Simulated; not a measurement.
Before relaxation, (100) slab as cut from the bulk (TiCl3, P6_3/mcm (No. 193), (1 0 0) face):

```xyz
24
Lattice="5.6513 0.0000 0.0000 0.0000 6.2111 0.0000 0.0000 0.0000 29.1224" Properties=species:S:1:pos:R:3 pbc="T T T"
Cl    1.4128    4.0768    7.5000
Cl    4.2385    2.1343    7.5000
Ti    0.0000    3.1055    9.1822
Ti    2.8256    3.1055    9.1822
Cl    4.2385    5.0480    9.1822
Cl    1.4128    1.1630    9.1822
Cl    4.2385    2.1343   10.8645
Cl    1.4128    4.0768   10.8645
Cl    1.4128    0.9712   12.8789
Cl    4.2385    5.2398   12.8789
Ti    0.0000    0.0000   14.5612
Ti    2.8256    0.0000   14.5612
Cl    4.2385    1.9425   14.5612
Cl    1.4128    4.2686   14.5612
Cl    4.2385    5.2398   16.2434
Cl    1.4128    0.9712   16.2434
Cl    1.4128    4.0768   18.2579
Cl    4.2385    2.1343   18.2579
Ti    0.0000    3.1055   19.9401
Ti    2.8256    3.1055   19.9401
Cl    4.2385    5.0480   19.9401
Cl    1.4128    1.1630   19.9401
Cl    4.2385    2.1343   21.6224
Cl    1.4128    4.0768   21.6224
```

The calculation used DFT PBE+D3(BJ), scalar-relativistic, plane waves, PAW. Settings: cutoff 420 eV, Γ-centred mesh 6×6×1 on the computed 24-atom cell, Gaussian smearing of 0.10 eV; collinear spin. The cell repeats along c with a dipole correction in the vacuum.

All atoms are free. The cell is fixed. Force threshold 0.02 eV/Å. The density starts from the converged run of the unrelaxed slab.

(1) Where does it end?

Answers

(1) The energy falls by 0.001 eV in 2 steps, to:

```xyz
24
Lattice="5.6513 0.0000 0.0000 0.0000 6.2111 0.0000 0.0000 0.0000 29.1224" Properties=species:S:1:pos:R:3 pbc="T T T"
Cl    1.4128    4.0825    7.4785
Cl    4.2385    2.1285    7.4785
Ti    0.0000    3.1055    9.1621
Ti    2.8256    3.1055    9.1621
Cl    4.2385    5.0493    9.1625
Cl    1.4128    1.1618    9.1625
Cl    4.2385    2.1316   10.8421
Cl    1.4128    4.0795   10.8421
Cl    1.4128    0.9715   12.8791
Cl    4.2385    5.2395   12.8791
Ti    0.0000    0.0000   14.5612
Ti    2.8256    0.0000   14.5612
Cl    4.2385    1.9426   14.5612
Cl    1.4128    4.2684   14.5612
Cl    4.2385    5.2395   16.2432
Cl    1.4128    0.9715   16.2432
Cl    1.4128    4.0795   18.2802
Cl    4.2385    2.1316   18.2802
Ti    0.0000    3.1055   19.9602
Ti    2.8256    3.1055   19.9602
Cl    4.2385    5.0493   19.9599
Cl    1.4128    1.1618   19.9599
Cl    4.2385    2.1285   21.6438
Cl    1.4128    4.0825   21.6438
```

Cost: 1 run of about 12 core-minutes, on Intel Xeon 6975P-C (Granite Rapids) (shared hosts).